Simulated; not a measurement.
# CoPd (R-3m): notebook, part 2 of 2

The steps go on from the part before.

### Step 5. Relaxation of cell and atoms, PBEsol, collinear spin, ferromagnetic start, target pressure 20 GPa, at which the enthalpy is minimised

The input, input.yaml:

```yaml
crystal:
  lattice:
    - [1.3459330638, 0.7770748167, 4.2939193827]
    - [-1.3459330638, 0.7770748167, 4.2939193827]
    - [0.0, -1.5541496334, 4.2939193827]
  atoms:
    - { symbol: Pd, position: [0.5, 0.5, 0.5] }
    - { symbol: Co, position: [0.0, 0.0, 0.0], spin: 2.0 }
kpoints:
  mp_grid: { grid: [11, 11, 11] }
scf:
  occupations: { method: fermi_dirac, width: 0.05 }
hamiltonian:
  xc: pbesol
  pseudopotentials: { kind: all_electron, lapw: { basis_error: 0.001 } }
magnetization:
  spin_polarized: true
output:
  forces: true
  stress: true
relax:
  f_tol: 0.02
  max_steps: 60
  cell: { p_target: 20 }
```

Potentials or basis: all-electron LAPW, scalar-relativistic.

Run with:

```console
> dft run input.yaml --threads 2 --pin off --max-ram 6144MiB --backend cpu --events-out ev --progress --plain --runs-dir out
```

The program printed:

```text
Warning: RAYON_NUM_THREADS=2 ignored (pool sized by the plan → 2); use --threads N
The last accepted step is kept in <dir> (removed where the run ends without a failure and the disk answers)
LAPW: plane waves up to 8.867 Å⁻¹, error target 1.0e-3 eV per atom; small_component_spin mean_spin; Co in spheres of 1.265 Å, 17 of its electrons in bands, Dirac shells []; Pd in spheres of 1.306 Å, 28 of its electrons in bands, Dirac shells [] (how accurate: hamiltonian.pseudopotentials.lapw.basis_error, Limitations)
Engine: dft, x86_64-unknown-linux-gnu
Pseudopotentials: kind: all_electron
Pseudopotential: Pd, LAPW, valence charge 28, lapw/all_electron/scalar/gaussian/Pd, Koelling and Harmon's equation, gaussian nucleus
Pseudopotential: Co, LAPW, valence charge 17, lapw/all_electron/scalar/gaussian/Co, Koelling and Harmon's equation, gaussian nucleus
Functional definition: PBEsol
  exchange = pbesol_x
  correlation = pbesol_c
Crystal: 2 atoms, lattice volume = 26.946 Å³
Basis set: ecut = 299.53599282944845 eV, 325 PW (Γ), FFT grids on a1−a3, a2−a3, a3, exchange–correlation at level 2
Bands: 29, of which v1, the nominal top of the filled ones, is band 23 counted from 1 (22 counted from 0)
Symmetry: 12 space group operations
[... 120 lines left out ...]
  E_closure    = 0.000000  (closes the sum)
  E_atoms      = -175111.487185  (free atoms, spherical and without spin; not in F)
  Σ components = -175124.611303   (vs F -175124.611303, Δ=0.00e0)
  Basis errors (estimates in eV, not in F): energy 2.6e-4 per atom: plane waves 2.3e-4 (1.2e-4 summed), levels above the bands 1.6e-105, relativity 1.9e-8, radial functions 2.7e-5, core shells 1.0e-6; eigenvalues (radial functions only) 2.9e-6; not estimated: angular momenta, meshes, grids; target (lapw.basis_error) 1.0e-3; muffin-tin radii Co 1.211 Å, Pd 1.250 Å
--- Forces (eV/Å), atoms counted from 1 ---
  atom   1  Pd    -0.00000000     0.00000000    -0.00000000
  atom   2  Co     0.00000000     0.00000000    -0.00000000
  max |Σ_I F_I| component: 3.37e-29 eV/Å
--- Stress (GPa, compression-positive) ---
       19.998994       0.000000       0.000000
        0.000000      19.998994      -0.000000
        0.000000      -0.000000      20.005073
  P = ⅓ Tr σ = 20.0010 GPa (200.010 kbar)
--- Relaxed structure (5 steps of the walk, 5 accepted, 1 SCFs on fresh bases) ---
  F+E_penalty+E_count = -175124.61130322 eV   max|allowed force component| = 8.415e-30 eV/Å   (the final SCF, on the basis selected at the relaxed cell)
  cell:  # Å, volume = 23.6330 Å³
    - [1.2865546870787508, 0.7427926949120911, 4.121650107714543]
    - [-1.2865546870787508, 0.7427926949120911, 4.121650107714543]
    - [-5.558933331514247e-34, -1.485585389824183, 4.121650107714543]
  atoms:
    - { symbol: Pd, position: [0.4999999999999999, 0.4999999999999999, 0.49999999999999994] }
    - { symbol: Co, position: [1.7552496898745346e-34, 2.705473655753363e-34, 4.748030728441065e-35] }
```

Run time: 67 s. Hardware: 2 threads of AMD EPYC 9R45 (Zen 5), shared host; peak memory 0.97 GiB.

What came out:

```yaml
Free_energy: -175124.6113 eV
Relaxed_volume: 11.82 Å³/atom
Relaxed_cell: a = 4.381 Å, b = 4.381 Å, c = 4.381 Å, α = 34.15°, β = 34.15°, γ = 34.15°
Space_group_after_relaxing_to_0.05_Å: R-3m (No. 166)
Energy_change_on_relaxing_the_enthalpy_is_what_falls: +31.1 meV/atom
Ionic_steps: 6
Pressure_after_relaxing: 20.0 GPa
Net_moment: 2.12 μB per cell
Absolute_moment: 2.30 μB per cell
Site_moments: Pd +0.33; Co +1.86 μB
```

Step by step:
| step | energy change (eV) | largest force (eV/Å) | volume (Å³) |
| --- | --- | --- | --- |
| 1 | 0.0000 | 0.0000 | 26.95 |
| 2 | 0.0972 | 0.0000 | 23.38 |
| 3 | 0.0537 | 0.0000 | 23.70 |
| 4 | 0.0619 | 0.0000 | 23.64 |
| 5 | 0.0623 | 0.0000 | 23.63 |
| 6 | 0.0623 | 0.0000 | 23.63 |

Final structure:
```yaml
crystal:
  lattice:
    - [1.28655, 0.74279, 4.12165]
    - [-1.28655, 0.74279, 4.12165]
    - [0.00000, -1.48559, 4.12165]
  atoms:
    - { symbol: Pd, position: [0.50000, 0.50000, 0.50000] }
    - { symbol: Co, position: [0.00000, 0.00000, 0.00000] }
```

### Step 6. Relaxation of cell and atoms, PBEsol, collinear spin, ferromagnetic start, target pressure 30 GPa, at which the enthalpy is minimised

input.yaml, as its differences from that of step 5:

```diff
@@ -23,2 +23,2 @@
   max_steps: 60
-  cell: { p_target: 20 }
+  cell: { p_target: 30 }
```

Potentials or basis: all-electron LAPW, scalar-relativistic.

Run with:

```console
> dft run input.yaml --threads 2 --pin off --max-ram 6144MiB --backend cpu --events-out ev --progress --plain --runs-dir out
```

Wall time 64 s (2 threads of AMD EPYC 9R45 (Zen 5), shared host); peak memory 0.99 GiB.

Results (log left out):

```yaml
Free_energy: -175124.5020 eV
Relaxed_volume: 11.46 Å³/atom
Relaxed_cell: a = 4.336 Å, b = 4.336 Å, c = 4.336 Å, α = 34.18°, β = 34.18°, γ = 34.18°
Space_group_after_relaxing_to_0.05_Å: R-3m (No. 166)
Energy_change_on_relaxing_the_enthalpy_is_what_falls: +85.8 meV/atom
Ionic_steps: 6
Pressure_after_relaxing: 30.0 GPa
Net_moment: 2.10 μB per cell
Absolute_moment: 2.26 μB per cell
Site_moments: Pd +0.34; Co +1.83 μB
```

Step by step:
| step | energy change (eV) | largest force (eV/Å) | volume (Å³) |
| --- | --- | --- | --- |
| 1 | 0.0000 | 0.0000 | 26.95 |
| 2 | 0.1051 | 0.0000 | 23.32 |
| 3 | 0.1952 | 0.0000 | 22.81 |
| 4 | 0.1709 | 0.0000 | 22.93 |
| 5 | 0.1715 | 0.0000 | 22.93 |
| 6 | 0.1715 | 0.0000 | 22.93 |

Final structure:
```yaml
crystal:
  lattice:
    - [1.27395, 0.73551, 4.07837]
    - [-1.27395, 0.73551, 4.07837]
    - [0.00000, -1.47103, 4.07837]
  atoms:
    - { symbol: Pd, position: [0.50000, 0.50000, 0.50000] }
    - { symbol: Co, position: [0.00000, 0.00000, 0.00000] }
```

### Step 7. Overview

```tsv
cell	pressure (GPa)	moment (μB)
relaxed	0.0	2.17
relaxed to 5 GPa	5.0	2.16
relaxed to 10 GPa	10.0	2.15
relaxed to 20 GPa	20.0	2.12
relaxed to 30 GPa	30.0	2.10
```

Alike in all rows: task relaxation of cell and atoms; level PBEsol; potentials or basis all-electron LAPW, scalar-relativistic; spin collinear, ferromagnetic start; k mesh 11 × 11 × 11; smearing fermi-dirac 0.05 eV; basis error allowed 0.001 eV/atom.

Compare energies only between runs with the same functional and basis.
